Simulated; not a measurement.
# MgF2: a test of stability by relaxation, part 2 of 3

This session takes MgF2 and sets out to break the symmetry and see whether a relaxation comes back and disturb the structure and relax it again.

DFT PBE, scalar-relativistic, plane waves, PAW. The steps go on from the part before.

**7. Relaxation of the disturbed structure**

Contents of input.yaml:

```yaml
crystal:
  lattice:
    - [4.6978727379, 0.0, 0.0]
    - [0.0, 4.6978727379, 0.0]
    - [0.0, 0.0, 3.0925789201]
  atoms:
    - { symbol: Mg, position: [0.0057932865, 0.0619438468, 0.051824478] }
    - { symbol: Mg, position: [0.5057932865, 0.5619438468, 0.551824478] }
    - { symbol: F, position: [0.3006726386, 0.2725973585, -0.025912239] }
    - { symbol: F, position: [0.1935340748, 0.7725973585, 0.474087761] }
    - { symbol: F, position: [0.6935340748, 0.6654587947, -0.025912239] }
    - { symbol: F, position: [0.8006726386, 0.1654587947, 0.474087761] }
basis:
  ecutwfc: 420
kpoints:
  mp_grid: { grid: [6, 6, 8] }
hamiltonian:
  xc: pbe
scf:
  occupations: { method: gaussian, width: 0.05 }
output:
  forces: true
  stress: true
  eigenvalues: true
relax:
  adjacent_minimum: "off"
  f_tol: 0.01
  max_steps: 80
  cell: { stress_tol: 0.1 }
```

Run with:

```
$ dft run input.yaml --threads 1 --pin off --max-ram 2560MiB --backend cpu --events-out ev --progress --plain --runs-dir out
```

What it wrote:

```text
Warning: RAYON_NUM_THREADS=1 ignored (pool sized by the plan → 1); use --threads N
Engine: dft, aarch64-unknown-linux-gnu
Pseudopotentials: kind: paw
Pseudopotential: Mg, paw, valence charge 10, recommended cutoff 420 eV (normal), Mg.paw
Pseudopotential: F, paw, valence charge 7, recommended cutoff 420 eV (normal), F.paw
Functional definition: PBE
  parameter kappa = 0.804
  parameter beta = 0.06672455060314922
  exchange = pbe_x(kappa = kappa, mu = beta*pi^2/3)
  correlation = pbe_c(beta = beta)
Crystal: 6 atoms, lattice volume = 68.253 Å³
Basis set: ecut = 420 eV, 1315 PW (Γ), exchange–correlation on 64×64×48 points (8 copies of the dense FFT grid, shifted against one another)
Bands: 30, of which v1, the nominal top of the filled ones, is band 24 counted from 1 (23 counted from 0)
Symmetry: 1 space group operations
Space group: P1 (ITA 1), of the structure as read, at distance tolerance 4.1e-5 Å
k-points: 148 of 288 (time reversal used)
Non-local potential: Mg, projectors of the file, l = 0: 3, l = 1: 2, l = 2: 1
Non-local potential: F, projectors of the file, l = 0: 2, l = 1: 2, l = 2: 1
PAW form: soft (Blöchl's): semilocal exchange-correlation on the pseudo side does not see the compensation charge
PAW one-centre angular grid: Mg, 110 points (default); XC on 64 Gauss nodes
PAW one-centre angular grid: F, 110 points (default); XC on 64 Gauss nodes
Initial density: superposition of atomic densities (neutral atoms: chi_scale 0, normalization atom), corrected by the library's trained network
Initial wavefunctions: pseudopotential atomic-orbital guess
Functional: x = pbe(κ = 0.804, μ = 0.2195149727645171), c = pbe(β = 0.06672455060314922)
SCF iter   1: F=—  HF=-7089.130756 eV  |F-HF|=—  |Δ(HF+E_count)|=         —  Δρ=1.26e-3  dr2=4.69e-4  ethr=1.77e-3  ⟨swp⟩=6.0  Hψ=20117  notcnv=0  defer=14
preconditioner: auto → Resta (q_TF=auto, 2.573 Å⁻¹)  ε∞=2.8  [insulator: Δε(μ)=6.706 eV  Ē_g=19.039 eV  σ=0.050 eV  W_gap=1.00  n_scr=18 (ndim 8)  ℏωp=25.4 eV  f_vac=0.105  D(μ)=0.00/eV (n_scr^D=0)  ε∞_Penn≈2.8]
SCF iter   2: F=—  HF=-7089.130305 eV  |F-HF|=—  |Δ(HF+E_count)|=   4.52e-4  Δρ=6.75e-4  dr2=1.55e-4  ethr=9.77e-7  ⟨swp⟩=2.1  Hψ=9237  notcnv=0  defer=36
SCF iter   3: F=—  HF=-7089.130388 eV  |F-HF|=—  |Δ(HF+E_count)|=   8.31e-5  Δρ=2.27e-4  dr2=2.10e-5  ethr=3.23e-7  ⟨swp⟩=2.0  Hψ=7635  notcnv=0  defer=36
SCF iter   4: F=—  HF=-7089.130413 eV  |F-HF|=—  |Δ(HF+E_count)|=   2.58e-5  Δρ=7.60e-5  dr2=1.88e-6  ethr=4.38e-8  ⟨swp⟩=2.1  Hψ=7310  notcnv=0  defer=36
SCF iter   5: F=—  HF=-7089.130413 eV  |F-HF|=—  |Δ(HF+E_count)|=   7.76e-7  Δρ=5.49e-5  dr2=1.11e-6  ethr=3.92e-9  ⟨swp⟩=2.0  Hψ=7725  notcnv=0  defer=36
SCF iter   6: F=-7089.130413 eV  HF=-7089.130413 eV  |F-HF|=6.20e-9  |Δ(HF+E_count)|=   1.86e-7  Δρ=8.21e-6  dr2=1.93e-8  ethr=2.08e-10  ⟨swp⟩=6.7  Hψ=21345  notcnv=0
SCF 1 converged in 6 iterations: F = -7089.130413 eV  dr2 = 1.93e-8
relax step   1: F+E_penalty+E_count = -7089.13041253 eV  Δ(F+E_penalty+E_count) = +0.000e0 eV  max|allowed force component| = 4.111e0 eV/Å  Δτ_max = 0.0000 Å  P = +15.333 GPa  Ω = 68.253 Å³  (6 SCF iters, dr2 threshold 1.00e-7 eV, accepted)
Crystal: 6 atoms, lattice volume = 69.416 Å³
Basis set: ecut = 420 eV, 1373 PW (Γ), exchange–correlation on 64×64×48 points (8 copies of the dense FFT grid, shifted against one another)
Initial density: handed on by an earlier stage of this run
Initial wavefunctions: those handed on with the density
iter 1 solved again at ethr=9.01e-5 eV; its pass at ethr=3.10e-3 eV (dr2=4.32e-2 eV) is discarded
SCF iter   1: F=—  HF=-7089.828732 eV  |F-HF|=—  |Δ(HF+E_count)|=         —  Δρ=1.04e-2  dr2=4.35e-2  ethr=9.01e-5  ⟨swp⟩=1.7  Hψ=22290  notcnv=0
preconditioner: auto → Resta (q_TF=auto, 2.566 Å⁻¹)  ε∞=2.8  [insulator: Δε(μ)=6.600 eV  Ē_g=18.889 eV  σ=0.050 eV  W_gap=1.00  n_scr=18 (ndim 8)  ℏωp=25.2 eV  f_vac=0.115  D(μ)=0.00/eV (n_scr^D=0)  ε∞_Penn≈2.8]
SCF iter   2: F=—  HF=-7089.818761 eV  |F-HF|=—  |Δ(HF+E_count)|=   9.97e-3  Δρ=5.13e-3  dr2=1.08e-2  ethr=9.01e-5  ⟨swp⟩=3.0  Hψ=8482  notcnv=0
SCF iter   3: F=—  HF=-7089.816738 eV  |F-HF|=—  |Δ(HF+E_count)|=   2.02e-3  Δρ=1.81e-3  dr2=1.38e-3  ethr=2.25e-5  ⟨swp⟩=2.0  Hψ=8590  notcnv=0  defer=2
SCF iter   4: F=—  HF=-7089.816444 eV  |F-HF|=—  |Δ(HF+E_count)|=   2.94e-4  Δρ=3.13e-4  dr2=3.18e-5  ethr=2.87e-6  ⟨swp⟩=2.0  Hψ=6776  notcnv=0  defer=2
SCF iter   5: F=—  HF=-7089.816489 eV  |F-HF|=—  |Δ(HF+E_count)|=   4.43e-5  Δρ=9.82e-5  dr2=3.51e-6  ethr=6.62e-8  ⟨swp⟩=2.0  Hψ=7528  notcnv=0  defer=2
SCF iter   6: F=—  HF=-7089.816490 eV  |F-HF|=—  |Δ(HF+E_count)|=   1.07e-6  Δρ=4.15e-5  dr2=7.11e-7  ethr=1.25e-9  ⟨swp⟩=7.0  Hψ=21526  notcnv=0
SCF iter   7: F=-7089.816490 eV  HF=-7089.816490 eV  |F-HF|=6.37e-8  |Δ(HF+E_count)|=   9.32e-8  Δρ=7.49e-6  dr2=3.59e-8  ethr=1.25e-9  ⟨swp⟩=5.0  Hψ=17478  notcnv=0
SCF 2 converged in 7 iterations: F = -7089.816490 eV  dr2 = 3.59e-8
relax step   2: F+E_penalty+E_count = -7089.81648991 eV  Δ(F+E_penalty+E_count) = -6.861e-1 eV  max|allowed force component| = 2.612e0 eV/Å  Δτ_max = 0.0420 Å  P = +8.743 GPa  Ω = 69.416 Å³  energy of the carried Pulay correction = -4.585e-3 eV  (7 SCF iters, dr2 threshold 6.00e-7 eV, accepted)
Crystal: 6 atoms, lattice volume = 62.894 Å³
Basis set: ecut = 420 eV, 1211 PW (Γ), exchange–correlation on 64×64×48 points (8 copies of the dense FFT grid, shifted against one another)
iter 1 solved again at ethr=1.46e-3 eV; its pass at ethr=3.10e-3 eV (dr2=6.99e-1 eV) is discarded
SCF iter   1: F=—  HF=-7090.966671 eV  |F-HF|=—  |Δ(HF+E_count)|=         —  Δρ=4.44e-2  dr2=7.04e-1  ethr=1.46e-3  ⟨swp⟩=1.1  Hψ=23223  notcnv=0
preconditioner: auto → Resta (q_TF=auto, 2.608 Å⁻¹)  ε∞=2.8  [insulator: Δε(μ)=7.145 eV  Ē_g=19.907 eV  σ=0.050 eV  W_gap=1.00  n_scr=18 (ndim 8)  ℏωp=26.5 eV  f_vac=0.068  D(μ)=0.00/eV (n_scr^D=0)  ε∞_Penn≈2.8]
SCF iter   2: F=—  HF=-7090.830236 eV  |F-HF|=—  |Δ(HF+E_count)|=   1.36e-1  Δρ=2.31e-2  dr2=2.03e-1  ethr=1.46e-3  ⟨swp⟩=2.7  Hψ=6020  notcnv=0  defer=3
SCF iter   3: F=—  HF=-7090.791251 eV  |F-HF|=—  |Δ(HF+E_count)|=   3.90e-2  Δρ=5.45e-3  dr2=9.84e-3  ethr=4.23e-4  ⟨swp⟩=3.2  Hψ=9149  notcnv=0  defer=7
SCF iter   4: F=—  HF=-7090.789048 eV  |F-HF|=—  |Δ(HF+E_count)|=   2.20e-3  Δρ=1.41e-3  dr2=6.68e-4  ethr=2.05e-5  ⟨swp⟩=2.0  Hψ=7722  notcnv=0  defer=40
SCF iter   5: F=—  HF=-7090.789251 eV  |F-HF|=—  |Δ(HF+E_count)|=   2.04e-4  Δρ=3.19e-4  dr2=4.43e-5  ethr=1.39e-6  ⟨swp⟩=2.1  Hψ=6692  notcnv=0  defer=41
SCF iter   6: F=—  HF=-7090.789292 eV  |F-HF|=—  |Δ(HF+E_count)|=   4.07e-5  Δρ=1.13e-4  dr2=5.84e-6  ethr=9.22e-8  ⟨swp⟩=2.0  Hψ=7940  notcnv=0  defer=41
SCF iter   7: F=—  HF=-7090.789294 eV  |F-HF|=—  |Δ(HF+E_count)|=   2.07e-6  Δρ=6.88e-5  dr2=1.79e-6  ethr=1.22e-8  ⟨swp⟩=2.0  Hψ=6732  notcnv=0  defer=41
SCF iter   8: F=-7090.789294 eV  HF=-7090.789294 eV  |F-HF|=4.08e-8  |Δ(HF+E_count)|=   3.25e-8  Δρ=8.16e-6  dr2=3.25e-8  ethr=1.25e-9  ⟨swp⟩=5.6  Hψ=18336  notcnv=0
SCF 3 converged in 8 iterations: F = -7090.789294 eV  dr2 = 3.25e-8
relax step   3: F+E_penalty+E_count = -7090.78929432 eV  Δ(F+E_penalty+E_count) = -9.728e-1 eV  max|allowed force component| = 1.099e0 eV/Å  Δτ_max = 0.2000 Å  P = +10.951 GPa  Ω = 62.894 Å³  energy of the carried Pulay correction = +2.219e-2 eV  (8 SCF iters, dr2 threshold 6.00e-7 eV, accepted)
Crystal: 6 atoms, lattice volume = 68.104 Å³
iter 1 solved again at ethr=4.58e-4 eV; its pass at ethr=3.10e-3 eV (dr2=2.20e-1 eV) is discarded
SCF iter   1: F=—  HF=-7091.179715 eV  |F-HF|=—  |Δ(HF+E_count)|=         —  Δρ=2.25e-2  dr2=2.19e-1  ethr=4.58e-4  ⟨swp⟩=1.2  Hψ=22599  notcnv=0
preconditioner: auto → Resta (q_TF=auto, 2.574 Å⁻¹)  ε∞=2.7  [insulator: Δε(μ)=6.907 eV  Ē_g=19.353 eV  σ=0.050 eV  W_gap=1.00  n_scr=18 (ndim 8)  ℏωp=25.5 eV  f_vac=0.127  D(μ)=0.00/eV (n_scr^D=0)  ε∞_Penn≈2.7]
SCF iter   2: F=—  HF=-7091.125938 eV  |F-HF|=—  |Δ(HF+E_count)|=   5.38e-2  Δρ=1.18e-2  dr2=6.65e-2  ethr=4.57e-4  ⟨swp⟩=2.2  Hψ=5452  notcnv=0  defer=1
SCF iter   3: F=—  HF=-7091.110570 eV  |F-HF|=—  |Δ(HF+E_count)|=   1.54e-2  Δρ=2.69e-3  dr2=2.94e-3  ethr=1.39e-4  ⟨swp⟩=2.7  Hψ=8925  notcnv=0  defer=6
SCF iter   4: F=—  HF=-7091.110029 eV  |F-HF|=—  |Δ(HF+E_count)|=   5.41e-4  Δρ=8.33e-4  dr2=2.76e-4  ethr=6.13e-6  ⟨swp⟩=2.0  Hψ=6823  notcnv=0  defer=6
SCF iter   5: F=—  HF=-7091.110099 eV  |F-HF|=—  |Δ(HF+E_count)|=   7.04e-5  Δρ=1.83e-4  dr2=2.28e-5  ethr=5.74e-7  ⟨swp⟩=2.7  Hψ=8056  notcnv=0  defer=7
SCF iter   6: F=—  HF=-7091.110111 eV  |F-HF|=—  |Δ(HF+E_count)|=   1.15e-5  Δρ=7.94e-5  dr2=3.20e-6  ethr=4.74e-8  ⟨swp⟩=2.0  Hψ=7932  notcnv=0  defer=7
SCF iter   7: F=—  HF=-7091.110112 eV  |F-HF|=—  |Δ(HF+E_count)|=   8.52e-7  Δρ=4.14e-5  dr2=6.59e-7  ethr=1.25e-9  ⟨swp⟩=7.2  Hψ=19079  notcnv=0
SCF iter   8: F=-7091.110112 eV  HF=-7091.110112 eV  |F-HF|=1.90e-8  |Δ(HF+E_count)|=   2.43e-8  Δρ=6.16e-6  dr2=1.94e-8  ethr=1.25e-9  ⟨swp⟩=5.0  Hψ=17458  notcnv=0
SCF 4 converged in 8 iterations: F = -7091.110112 eV  dr2 = 1.94e-8
relax step   4: F+E_penalty+E_count = -7091.11011172 eV  Δ(F+E_penalty+E_count) = -3.208e-1 eV  max|allowed force component| = 3.650e-2 eV/Å  Δτ_max = 0.0976 Å  P = +0.224 GPa  Ω = 68.104 Å³  energy of the carried Pulay correction = +5.946e-4 eV  (8 SCF iters, dr2 threshold 6.00e-7 eV, accepted)
Crystal: 6 atoms, lattice volume = 68.256 Å³
iter 1 solved again at ethr=2.75e-7 eV; its pass at ethr=3.10e-3 eV (dr2=1.32e-4 eV) is discarded
SCF iter   1: F=—  HF=-7091.110393 eV  |F-HF|=—  |Δ(HF+E_count)|=         —  Δρ=9.08e-4  dr2=1.28e-4  ethr=2.75e-7  ⟨swp⟩=2.9  Hψ=22701  notcnv=0
preconditioner: auto → Resta (q_TF=auto, 2.573 Å⁻¹)  ε∞=2.7  [insulator: Δε(μ)=6.837 eV  Ē_g=19.302 eV  σ=0.050 eV  W_gap=1.00  n_scr=18 (ndim 8)  ℏωp=25.4 eV  f_vac=0.107  D(μ)=0.00/eV (n_scr^D=0)  ε∞_Penn≈2.7]
SCF iter   2: F=—  HF=-7091.110448 eV  |F-HF|=—  |Δ(HF+E_count)|=   5.53e-5  Δρ=4.78e-4  dr2=3.86e-5  ethr=2.66e-7  ⟨swp⟩=1.2  Hψ=5055  notcnv=0
SCF iter   3: F=—  HF=-7091.110467 eV  |F-HF|=—  |Δ(HF+E_count)|=   1.93e-5  Δρ=4.08e-5  dr2=9.39e-7  ethr=8.05e-8  ⟨swp⟩=2.7  Hψ=7946  notcnv=0
SCF iter   4: F=-7091.110468 eV  HF=-7091.110468 eV  |F-HF|=1.91e-7  |Δ(HF+E_count)|=   5.25e-7  Δρ=2.87e-5  dr2=3.14e-7  ethr=1.25e-9  ⟨swp⟩=5.2  Hψ=18363  notcnv=0
SCF 5 converged in 4 iterations: F = -7091.110468 eV  dr2 = 3.14e-7
relax step   5: F+E_penalty+E_count = -7091.11046761 eV  Δ(F+E_penalty+E_count) = -3.559e-4 eV  max|allowed force component| = 2.626e-3 eV/Å  Δτ_max = 0.0074 Å  P = +0.021 GPa  Ω = 68.256 Å³  energy of the carried Pulay correction = -1.084e-5 eV  (4 SCF iters, dr2 threshold 6.00e-7 eV, accepted)
Initial wavefunctions: pseudopotential atomic-orbital guess (no wavefunctions were taken with the density)
iter 1 solved again at ethr=4.10e-8 eV; its pass at ethr=3.10e-3 eV (dr2=1.97e-5 eV) is discarded
SCF iter   1: F=—  HF=-7091.110497 eV  |F-HF|=—  |Δ(HF+E_count)|=         —  Δρ=2.92e-5  dr2=3.24e-7  ethr=4.10e-8  ⟨swp⟩=3.6  Hψ=31924  notcnv=0
preconditioner: auto → Resta (q_TF=auto, 2.573 Å⁻¹)  ε∞=2.7  [insulator: Δε(μ)=6.836 eV  Ē_g=19.300 eV  σ=0.050 eV  W_gap=1.00  n_scr=18 (ndim 8)  ℏωp=25.4 eV  f_vac=0.106  D(μ)=0.00/eV (n_scr^D=0)  ε∞_Penn≈2.7]
SCF iter   2: F=—  HF=-7091.110526 eV  |F-HF|=—  |Δ(HF+E_count)|=   2.91e-5  Δρ=7.90e-6  dr2=2.98e-8  ethr=6.74e-10  ⟨swp⟩=2.0  Hψ=7994  notcnv=0
SCF iter   3: F=—  HF=-7091.110526 eV  |F-HF|=—  |Δ(HF+E_count)|=   1.06e-8  Δρ=4.26e-6  dr2=1.11e-8  ethr=6.20e-11  ⟨swp⟩=2.6  Hψ=6760  notcnv=0
SCF iter   4: F=—  HF=-7091.110526 eV  |F-HF|=—  |Δ(HF+E_count)|=   1.17e-8  Δρ=8.89e-7  dr2=3.26e-10  ethr=2.31e-11  ⟨swp⟩=2.2  Hψ=6525  notcnv=0
SCF iter   5: F=-7091.110526 eV  HF=-7091.110526 eV  |F-HF|=4.82e-11  |Δ(HF+E_count)|=  3.39e-10  Δρ=3.90e-7  dr2=3.41e-11  ethr=1.00e-12  ⟨swp⟩=4.2  Hψ=14838  notcnv=0
SCF 6 converged in 5 iterations: F = -7091.110526 eV  dr2 = 3.41e-11
relax step   6: F+E_penalty+E_count = -7091.11052630 eV  Δ(F+E_penalty+E_count) = -5.869e-5 eV  max|allowed force component| = 2.652e-3 eV/Å  Δτ_max = 0.0000 Å  P = +0.025 GPa  Ω = 68.256 Å³  stress off target by 3.77e-2 GPa  SCF on the basis re-selected at this cell (its energy is not comparable with the rows above)  (5 SCF iters)
basis re-selected at this cell: Δ(F+E_penalty+E_count) = -5.869e-5 eV, ΔP = +0.004 GPa vs the last step (what re-selecting the basis moved, of the pressure what is left beyond the Pulay correction that the steps carried, after the strain that the cell walked since its last selection, with what the two solves' SCF thresholds leave and, on support functions, any second-order correction that the steps lacked; it is no measure of the basis error at this ecutwfc). This SCF's stress stands 3.77e-2 GPa from its target on what of the cell is left free (relax.cell.stress_tol is 1.00e-1 GPa) and its largest allowed force component is 2.65e-3 eV/Å (relax.f_tol is 1.00e-2 eV/Å): within both
SCF converged after 5 iterations
Free energy (F): -7091.110526 eV
Harris-Foulkes:  -7091.110526 eV  (|F-HF|=4.82e-11)
Internal energy: -7091.110526 eV  (E = F + TS)
E sigma→0 (E₀):  -7091.110526 eV
Fermi energy:    5.432104 eV
--- Per-component energies (eV) ---
  E_band       = -839.039013
  E_kinetic    = 985.196844
  E_local      = -5388.600560  (includes V_loc(G=0)·N_el)
  E_nonlocal   = 483.618418
  E_hartree    = 1944.922854
  E_xc         = -380.242267
  E_vxc        = -487.834639  (∫ρ·V_xc dr)
  E_paw        = -1387.946648  (= ΣΔE_a)
  E_vpaw       = -321.273324  (= ΣTr[D̂ρ^β])
  E_aug_tail   = 0.008442  (compensation charges beyond the density's cutoff)
  E_ewald      = -3348.067610
  E_smearing   = -0.000000  (= −TS)
  E_closure    = 0.000000  (closes the sum)
  Σ components = -7091.110526   (vs F -7091.110526, Δ=0.00e0)
--- Forces (eV/Å), atoms counted from 1 ---
  atom   1  Mg    -0.00047465    -0.00009291     0.00002031
  atom   2  Mg    -0.00046113    -0.00005323    -0.00090744
  atom   3  F     -0.00199382    -0.00234338    -0.00001739
  atom   4  F      0.00248516    -0.00260912    -0.00000687
  atom   5  F      0.00221881     0.00265239     0.00076094
  atom   6  F     -0.00177457     0.00244622     0.00015038
  max |Σ_I F_I| component: 2.02e-7 eV/Å
--- Stress (GPa, compression-positive) ---
        0.030911       0.000403       0.001190
        0.000403       0.037619       0.001640
        0.001190       0.001640       0.006059
  P = ⅓ Tr σ = 0.0249 GPa (0.249 kbar)
--- Band table (eV; the first three rows and the last of 148) ---
  k-point 0: bands = ["-69.0052", "-69.0045", "-35.7809", "-35.7809", "-35.7569", "-35.7569", "-35.7520", "-35.7492", "-18.5625", "-17.8175", "-17.8172", "-17.7636", "-1.8779", "-0.3004", "0.0334", "0.0350", "0.2102", "0.2267", "0.8502", "0.8507", "1.2998", "1.7024", "1.7029", "2.0143", "8.8499", "14.0120", "14.0124", "15.4805", "16.1565", "17.3584"]
  k-point 1: bands = ["-69.0049", "-69.0042", "-35.7795", "-35.7795", "-35.7574", "-35.7568", "-35.7568", "-35.7548", "-18.5104", "-17.8093", "-17.8090", "-17.7692", "-1.7846", "-0.2019", "0.0692", "0.0802", "0.0817", "0.1738", "0.7191", "0.7196", "1.0216", "1.6547", "1.6551", "1.9449", "9.3045", "14.3532", "14.3536", "15.6664", "16.1919", "17.2843"]
  k-point 2: bands = ["-69.0041", "-69.0037", "-35.7760", "-35.7759", "-35.7702", "-35.7683", "-35.7566", "-35.7565", "-18.3698", "-17.7968", "-17.7894", "-17.7891", "-1.5287", "-0.2277", "-0.0160", "0.0777", "0.1557", "0.1569", "0.4362", "0.4804", "0.4808", "1.5193", "1.5195", "1.7364", "10.4506", "15.2166", "15.2166", "15.7555", "16.3250", "17.1356"]
  k-point 147: bands = ["-69.0030", "-69.0030", "-35.7877", "-35.7877", "-35.7706", "-35.7706", "-35.7568", "-35.7567", "-17.9590", "-17.9589", "-17.7981", "-17.7980", "-1.5632", "-1.5631", "-0.8272", "-0.8272", "0.6024", "0.6025", "0.6789", "0.6790", "1.4482", "1.4482", "1.5510", "1.5511", "14.8792", "14.8796", "15.1125", "15.1125", "16.3051", "16.3051"]
--- Relaxed structure (5 steps of the walk, 5 accepted, 1 SCFs on fresh bases) ---
  F+E_penalty+E_count = -7091.11052630 eV   max|allowed force component| = 2.652e-3 eV/Å   (the final SCF, on the basis selected at the relaxed cell)
  cell:  # Å, volume = 68.2560 Å³
    - [4.697595503613183, -1.0855233143024907e-5, -2.8813002076190765e-5]
    - [-1.0855233143024907e-5, 4.69729409147053, -3.661682118310748e-5]
    - [-1.8967410957465964e-5, -2.4104614073170705e-5, 3.093265883026422]
  atoms:
    - { symbol: Mg, position: [1.0963690276890118e-5, 4.487540652473369e-6, -8.092670752033385e-6] }
    - { symbol: Mg, position: [0.5000124512151519, 0.5000044729941271, 0.5000333343356331] }
    - { symbol: F, position: [0.30355909216549193, 0.30368550300120245, 1.666294414396076e-5] }
    - { symbol: F, position: [0.19642898856773516, 0.8036813630631537, 0.4999956860764735] }
    - { symbol: F, position: [0.6964401349201094, 0.6963145882346834, -2.4401935942674622e-5] }
    - { symbol: F, position: [0.8035483692412346, 0.19630958516618072, 0.4999868112504445] }
```

Wall time 5.6 min (1 thread of Arm Neoverse N1, shared host); peak memory 0.52 GiB.

The steps of the relaxation:

```csv
step,energy from step 1 (eV/cell),largest force component (eV/Å),pressure (GPa),volume (Å³)
1,0.0000,4.1112,15.33,68.25
2,-0.6861,2.6116,8.74,69.42
3,-1.6589,1.0986,10.95,62.89
4,-1.9797,0.0365,0.22,68.10
5,-1.9801,0.0026,0.02,68.26
6,-1.9801,0.0027,0.02,68.26
```

Step 1 is the start. Step 6 repeats the geometry before it on a plane-wave basis chosen anew for that cell, so its energy need not be comparable with the rows above.

|  | before | after | change |
| --- | --- | --- | --- |
| a (Å) | 4.698 | 4.698 | 0.0 % |
| b (Å) | 4.698 | 4.697 | 0.0 % |
| c (Å) | 3.093 | 3.093 | 0.0 % |
| volume (Å³/atom) | 11.38 | 11.38 | 0.0 % |
| shortest distance (Å) | 1.649 | 2.017 | +22.3 % |
| space group (0.01 Å) | P1 | P4_2/mnm | changed |

**8. The disturbance**

All atoms moved at random, sigma 0.02 Å a component, cell strained at random, sigma 0.06. Displacements in the unstrained cell, with the mean shift removed:

```csv
atom,ux (Å),uy (Å),uz (Å)
Mg1,0.025,-0.011,-0.009
Mg2,0.012,-0.028,-0.008
F3,-0.027,0.008,-0.020
F4,-0.019,0.009,0.030
F5,0.035,0.000,-0.001
F6,-0.025,0.022,0.008
```

Strain (xx, yy, zz, yz, xz, xy; engineering shear): (0.0125, -0.0410, -0.0926, -0.0529, -0.0160, 0.0946).

**9. Single point of the disturbed structure**

Contents of input.yaml:

```yaml
crystal:
  lattice:
    - [4.7566517677, 0.2222583041, -0.037610419]
    - [0.2222583041, 4.5053468995, -0.1241684759]
    - [-0.024758693, -0.0817392962, 2.8062651664]
  atoms:
    - { symbol: Mg, position: [0.0052938752, -0.0023774547, -0.0028248972] }
    - { symbol: Mg, position: [0.5024966982, 0.4940110488, 0.4972694441] }
    - { symbol: F, position: [0.2977538129, 0.305188743, -0.0065193968] }
    - { symbol: F, position: [0.1924398211, 0.805512934, 0.5098571334] }
    - { symbol: F, position: [0.7038421435, 0.6965094286, -0.0002876857] }
    - { symbol: F, position: [0.7981736491, 0.2011553002, 0.5025054022] }
basis:
  ecutwfc: 420
kpoints:
  mp_grid: { grid: [6, 6, 8] }
hamiltonian:
  xc: pbe
scf:
  occupations: { method: gaussian, width: 0.05 }
output:
  forces: true
  stress: true
  eigenvalues: true
```

Run with:

```
$ dft run input.yaml --threads 1 --pin off --max-ram 2560MiB --backend cpu --events-out ev --progress --plain --runs-dir out
```

What it wrote (excerpt; [...] marks lines left out):

```text
Warning: RAYON_NUM_THREADS=1 ignored (pool sized by the plan → 1); use --threads N
[...]
Pseudopotentials: kind: paw
Pseudopotential: Mg, paw, valence charge 10, recommended cutoff 420 eV (normal), Mg.paw
Pseudopotential: F, paw, valence charge 7, recommended cutoff 420 eV (normal), F.paw
Functional definition: PBE
[...]
Crystal: 6 atoms, lattice volume = 59.950 Å³
[...]
  atom   3  F     -0.11795893    -0.24904976    -0.21552429
  atom   4  F      1.09935145    -0.90847073    -0.91909125
  atom   5  F     -0.10550796     0.21858283     0.30130820
  atom   6  F      0.26853858    -0.32701584     0.09660449
[...]
--- Stress (GPa, compression-positive) ---
       12.293434     -12.334803      -0.438306
      -12.334804      15.736321       5.277351
       -0.438306       5.277351      29.442921
  P = ⅓ Tr σ = 19.1576 GPa (191.576 kbar)
--- Band table (eV; the first three rows and the last of 148) ---
[...]
```

Run time: 43 s. Hardware: 1 thread of Arm Neoverse N1, shared host; peak memory 0.46 GiB.

(Continued in part 3 of 3.)
